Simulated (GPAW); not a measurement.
# CoCN (R3m) in GPAW: reference runs

Reference runs on CoCN: the cell as given.

All numbers are computed with GPAW 26.7.0; they aren't measurements. Logs are shortened: lines on timing, memory, paths and dates and some standing lists are left out, and cuts for length are marked. The log counts tension as positive stress, the text compression.

### Step 1. The structure

It takes space group R3m (No. 160, trigonal). Conventional cell: a = 2.804 Å, b = 2.804 Å, c = 10.821 Å, α = 90.00°, β = 90.00°, γ = 120.00°. Co (site symmetry 3m) is surrounded by 3 N at 1.99 Å and 3 C at 2.00 Å. N (site symmetry 3m) is surrounded by 1 C at 1.27 Å. Around C (site symmetry 3m) lie 1 N at 1.27 Å.

The cell comes from a database or a generator and needn't be the stable form of this composition.

### Step 2. Single point, PBEsol, collinear spin, ferromagnetic start

File run.py:

```python
from ase import Atoms
from ase.dft.bandgap import bandgap
from ase.io import write
from ase.units import Bohr, GPa
from gpaw import GPAW, PW, setup_paths
from gpaw.elf import elf_from_dft_calculation

setup_paths.insert(0, '.')

atoms = Atoms(['Co', 'N', 'C'],
              cell=[[1.40198823, 0.809438282, 3.6070378002],
                    [-1.40198823, 0.809438282, 3.6070378002],
                    [0.0, -1.618876564, 3.6070378002]],
              scaled_positions=[[0.002505, 0.002505, 0.002505],
                                [0.561834, 0.561834, 0.561834],
                                [0.44487767, 0.44487767, 0.44487767]],
              pbc=True)
atoms.set_initial_magnetic_moments([2.0, 0.0, 0.0])

calc = GPAW(mode=PW(800),
            xc='PBEsol',
            kpts={'size': (11, 11, 11), 'gamma': True},
            occupations={'name': 'fermi-dirac', 'width': 0.05},
            nbands=20,
            convergence={'density': 1e-05, 'energy': 1e-05},
            maxiter=150,
            txt='gpaw.txt')
atoms.calc = calc
energy = atoms.get_potential_energy()
forces = atoms.get_forces()
stress = atoms.get_stress()
calc.write('gs.gpw')
write('result.traj', atoms)
print(f'Energy: {energy:.6f} eV')
print('Forces (eV/A):')
print(forces.round(4))
print('Stress (GPa):', (stress / GPa).round(3))
print('Moments:', calc.get_magnetic_moments().round(3))
print('Fermi level:', round(calc.get_fermi_level(), 4), 'eV')
print(f'Gap: {bandgap(calc)[0]:.4f} eV, direct: {bandgap(calc, direct=True)[0]:.4f} eV')

# fields on the real-space grid
write('density.cube', atoms, data=calc.get_pseudo_density() * Bohr**3)
write('potential.cube', atoms, data=calc.get_electrostatic_potential())
write('spin.cube', atoms, data=(calc.get_pseudo_density(spin=0) - calc.get_pseudo_density(spin=1)) * Bohr**3)
write('elf.cube', atoms, data=elf_from_dft_calculation(calc).data)
```

Potentials or basis: PAW data sets generated in the run's folder for this functional, pw.

Started as:

```bash
$ gpaw-setup -f PBEsol C Co N
$ OMP_NUM_THREADS=1 python run.py
```

gpaw.txt:

```text
__  _  _
 | _ |_)|_||  |
 |__||  | ||/\| - 26.7.0

Input parameters:
  mode=PW(ecut=800.0),
  convergence={'density': 1e-05, 'energy': 1e-05},
  kpts=MonkhorstPack(size=(11, 11, 11), gamma=True),
  maxiter=150,
  nbands=20,
  occupations=Occupations(name='fermi-dirac', width=0.05),
  xc=XC(name='PBEsol')

Diagonalizing LCAO Hamiltonian
Converting LCAO to pw mode

       N

       C

       Co

Atoms  # Å, Bohr magnetons
|   | symbol |         x |         y |        z |    initial magnetic moments |
|---|--------|-----------|-----------|----------|-----------------------------|
| 0 |     Co | -0.000000 | -0.000000 | 0.027107 | ( 0.0000,  0.0000,  2.0000) |
| 1 |      N |  0.000000 | -0.000000 | 6.079669 | ( 0.0000,  0.0000,  0.0000) |
| 2 |      C | -0.000000 | -0.000000 | 4.814072 | ( 0.0000,  0.0000,  0.0000) |

Unit cell  # Å
| periodic |         x |         y |        z |  lengths |    angles |
|----------|-----------|-----------|----------|----------|-----------|
|      yes |  1.401988 |  0.809438 | 3.607038 | 3.953667 | 41.538417 |
|      yes | -1.401988 |  0.809438 | 3.607038 | 3.953667 | 41.538417 |
|      yes |  0.000000 | -1.618877 | 3.607038 | 3.953667 | 41.538417 |

Number of symmetries: 6
Symmetry operations  # r_c * U_cc + t_c -> r_c
|   | kind |            matrix            |
|---|------|------------------------------|
| 0 |  E   |  1, 0, 0,  0, 1, 0,  0, 0, 1 |
| 1 |  σ   |  1, 0, 0,  0, 0, 1,  0, 1, 0 |
| 2 |  σ   |  0, 1, 0,  1, 0, 0,  0, 0, 1 |
| 3 |  C3  |  0, 1, 0,  0, 0, 1,  1, 0, 0 |
| 4 |  C3  |  0, 0, 1,  1, 0, 0,  0, 1, 0 |
| 5 |  σ   |  0, 0, 1,  0, 1, 0,  1, 0, 0 |

BZ-sampling:
  Number of BZ points: 1331
  Number of IBZ points: 146

  Monkhorst-Pack size: [11, 11, 11]
  Monkhorst-Pack shift: [0, 0, 0]

K-points  # in reciprocal-cell coordinates
|     |                                coordinates |     weight |
|-----|--------------------------------------------|------------|
|   0 | (  0.00000000,   0.00000000,   0.00000000) | 0.00075131 |
|   1 | (  0.09090909,   0.00000000,  -0.09090909) | 0.00450789 |
|   2 | (  0.09090909,   0.00000000,   0.00000000) | 0.00450789 |
|   3 | (  0.09090909,   0.09090909,  -0.09090909) | 0.00450789 |
|   4 | (  0.09090909,   0.09090909,   0.00000000) | 0.00450789 |
|   5 | (  0.09090909,   0.09090909,   0.09090909) | 0.00150263 |
|   6 | (  0.18181818,  -0.09090909,  -0.09090909) | 0.00450789 |
|   7 | (  0.18181818,   0.00000000,  -0.18181818) | 0.00450789 |
|   8 | (  0.18181818,   0.00000000,  -0.09090909) | 0.00901578 |
|   9 | (  0.18181818,   0.00000000,   0.00000000) | 0.00450789 |
| ... |                                            |            |
| 145 | (  0.45454545,   0.45454545,   0.45454545) | 0.00150263 |

Plane wave coefficients: 1284
Cutoff: 800.0 eV

Spin-components: 2 (collinear spins)
Bands:           20
Projectors:      16
Spin-degeneracy: 1
Datatype:        complex128

Parallelization:
  kpt:    1
  domain: 1
  band:   1

Density:
  Valence electrons: 18.0
  Components: 2
  Grid points: [27 27 27]
  Charge: 0.0  # |e|

Potential:
  Grid points: [27 27 27]

species:
  Co:
    name:    Cobalt
    Z:       27.0
    valence: 9
    core:    18
    charge:  0.0  # [|e|]
    compensation charges:
      type: gauss
      rc: 0.32  # [Å]
      lmax: 2
    cutoffs:
      filter: 1.87  # [Å]
      core: 2.55  # [Å]
    projectors
    | kind |    occ | energy [eV] | rcut [Å] |
    |------|--------|-------------|----------|
    |   4s |  2.000 |      -5.488 |    1.005 |
    |   4p |  0.000 |      -1.248 |    1.058 |
    |   3d |  7.000 |      -8.230 |    1.005 |
    |    s |        |      21.723 |    1.005 |
    |    p |        |      25.963 |    1.058 |
    |    d |        |      18.981 |    1.005 |

    Using partial waves for Co as LCAO basis

  N:
    name:    Nitrogen
    Z:       7.0
    valence: 5
    core:    2
    charge:  0.0  # [|e|]
    compensation charges:
      type: gauss
      rc: 0.18  # [Å]
      lmax: 2
    cutoffs:
      filter: 1.11  # [Å]
      core: 0.96  # [Å]
    projectors
    | kind |    occ | energy [eV] | rcut [Å] |
    |------|--------|-------------|----------|
    |   2s |  2.000 |     -18.455 |    0.603 |
    |   2p |  3.000 |      -7.035 |    0.529 |
    |    s |        |       8.756 |    0.603 |
    |    p |        |      20.177 |    0.529 |
    |    d |        |       0.000 |    0.577 |

    Using partial waves for N as LCAO basis

  C:
    name:    Carbon
    Z:       6.0
    valence: 4
    core:    2
    charge:  0.0  # [|e|]
    compensation charges:
      type: gauss
      rc: 0.20  # [Å]
      lmax: 2
    cutoffs:
      filter: 1.14  # [Å]
      core: 1.14  # [Å]
    projectors
    | kind |    occ | energy [eV] | rcut [Å] |
    |------|--------|-------------|----------|
    |   2s |  2.000 |     -13.648 |    0.635 |
    |   2p |  2.000 |      -5.232 |    0.635 |
    |    s |        |      13.563 |    0.635 |
    |    p |        |      21.979 |    0.635 |
    |    d |        |       0.000 |    0.635 |

    Using partial waves for C as LCAO basis

Reference energy: -40367.792547  # eV

eigensolver:
  PPCG
  Converge bands: occupied
  niter=2

density mixing:
  MSR1-Mixer
  Pratt-step length: 0.05
  Maximum mixing coefficient: 0.75
  Old densities: 10
  SVD Regularization: 0.005
  Good broyden scale: 1.0
  Trust region scale: 1.0
  Backstep threshold: 4.0
  History deletion threshold: 6.0
  Fourier metric: weight=20.0, sigma=0.015

occupation numbers:
  Fermi-Dirac:
    width: 0.0500  # eV

poisson solver:
  ecut: 6400.0  # eV

xc functional:
  name: PBEsol with 2 nearest neighbor stencil

convergence criteria:
- Maximum integral of absolute [dens]ity change: 1e-05 electrons / valence electron
- Maximum [total energy] change in last 3 cyles: 1e-05 eV / valence electron
- Maximum integral of absolute [eigenst]ate change: 4e-08 eV^2 / valence electron
maximum number of iterations: 150

SCF iterations
|iter     | |      energy | eigst |  dens |  magmom |
|---------|-|-------------|-------|-------|---------|
|iter:   1| |  -27.073561 | +0.48 |       |  +2.0017|
|iter:   2| |  -26.704775 | -1.92 | -0.86 |  +1.9907|
|iter:   3| |  -26.357917 | -2.25 | -0.94 |  +1.8839|
|iter:   4| |  -26.270883 | -2.22 | -1.05 |  +1.6506|
|iter:   5| |  -26.328343 | -2.45 | -1.24 |  +1.3144|
|iter:   6| |  -26.396976 | -2.63 | -1.38 |  +0.9196|
|iter:   7| |  -26.444661 | -2.68 | -1.51 |  +0.4900|
|iter:   8| |  -26.485310 | -2.92 | -1.61 |  -0.1012|
|iter:   9| |  -26.484553 | -3.30 | -1.69 |  +0.1839|
|iter:  10| |  -26.490808 | -3.49 | -1.96 |  -0.0390|
|iter:  11| |  -26.490935 | -5.11 | -2.56 |  -0.0171|
|iter:  12| |  -26.490985c| -5.87 | -2.96 |  +0.0066|
|iter:  13| |  -26.490987c| -6.21 | -3.28 |  -0.0000|
|iter:  14| |  -26.490988c| -7.53c| -4.06 |  -0.0005|
|iter:  15| |  -26.490989c| -7.95c| -4.31 |  +0.0003|
|iter:  16| |  -26.490988c| -8.35c| -4.76 |  +0.0000|
|iter:  17| |  -26.490988c| -9.05c| -5.47c|  +0.0000|

Converged in 17 steps
Energy contributions relative to reference atoms: (reference = -40367.792547)

Energy contributions:
  Kinetic:          21.484483
  Coulomb:         -20.680532
  Zero:              0.071180
  External:          0.000000
  Xc:              -27.361953
  Entropy:          -0.008332
  Spinorbit:         0.000000
  ----------------------------
  Free energy:     -26.495154
  Extrapolated:    -26.490988

dipole moment: (-0.000000, -0.000000, -29.091242)  # |e|*Ang

Total magnetic moment: (0.000000, 0.000000, 0.000003)

Local magnetic moments
|        x |        y |         z |
|----------|----------|-----------|
| 0.000000 | 0.000000 |  0.000001 |  # Co   0
| 0.000000 | 0.000000 |  0.000001 |  # N    1
| 0.000000 | 0.000000 | -0.000001 |  # C    2

Fermi level: 9.449
Eigenvalues  # (at kpt = [0.000, 0.000, 0.000])
| band index |      eig [eV] | occ [0-1] |      eig [eV] | occ [0-1] |
|------------|---------------|-----------|---------------|-----------|
|          0 |       -10.074 |     1.000 |       -10.074 |     1.000 |
|        ... |               |           |               |           |
|          2 |         0.946 |     1.000 |         0.946 |     1.000 |
|          3 |         5.978 |     1.000 |         5.978 |     1.000 |
|          4 |         5.978 |     1.000 |         5.978 |     1.000 |
|          5 |         7.228 |     1.000 |         7.228 |     1.000 |
|          6 |         7.228 |     1.000 |         7.228 |     1.000 |
|          7 |         7.985 |     1.000 |         7.985 |     1.000 |
|          8 |         8.020 |     1.000 |         8.020 |     1.000 |
|          9 |         8.021 |     1.000 |         8.021 |     1.000 |
|         10 |        15.928 |     0.000 |        15.928 |     0.000 |
|         11 |        15.928 |     0.000 |        15.928 |     0.000 |
|         12 |        19.471 |     0.000 |        19.471 |     0.000 |
|         13 |        20.271 |     0.000 |        20.271 |     0.000 |
|         14 |        23.772 |     0.000 |        23.772 |     0.000 |
|         15 |        28.068 |     0.000 |        28.068 |     0.000 |
|         16 |        28.068 |     0.000 |        28.068 |     0.000 |
|         17 |        29.140 |     0.000 |        29.140 |     0.000 |
|        ... |               |           |               |           |
|         19 |        29.797 |     0.000 |        29.797 |     0.000 |

No gap
No difference between direct/indirect transitions

Forces  # eV/Ang
|       x |        y |        z |
|---------|----------|----------|
| 0.00000 |  0.00000 | -0.05791 |  # Co   0
| 0.00000 |  0.00000 |  0.23605 |  # N    1
| 0.00000 | -0.00000 | -0.17808 |  # C    2

Stress tensor  # eV/Ang^3
|        x |        y |        z |
|----------|----------|----------|
| 0.060628 | 0.000000 | 0.000000 |
| 0.000000 | 0.060628 | 0.000000 |
| 0.000000 | 0.000000 | 0.052410 |

# Writing to gs.gpw (mode='')
```

Run time: 5.4 min. Hardware: 1 thread of Arm Neoverse V2, shared host; peak memory 0.34 GiB.

What came out:

| Quantity | Value |
| --- | --- |
| Free energy | -26.4952 eV |
| Pressure | -9.3 GPa |
| Largest force | 0.236 eV/Å |
| Band gap on the k mesh | none (metal or under the smearing width) |
| Net moment | 0.00 μB per cell |

Forces on the atoms (eV/Å):
```
Co   0.000  0.000 -0.058
N    0.000  0.000  0.236
C    0.000  0.000 -0.178
```

Stress tensor (GPa, compression positive):
```
-9.71  0.00  0.00
 0.00 -9.71  0.00
 0.00  0.00 -8.40
```

Caveat: the starting moments collapsed, and a magnetic state may lie lower. With open d or f shells a metallic result of PBEsol can be an artefact of self-interaction; +U or a hybrid may open a gap.
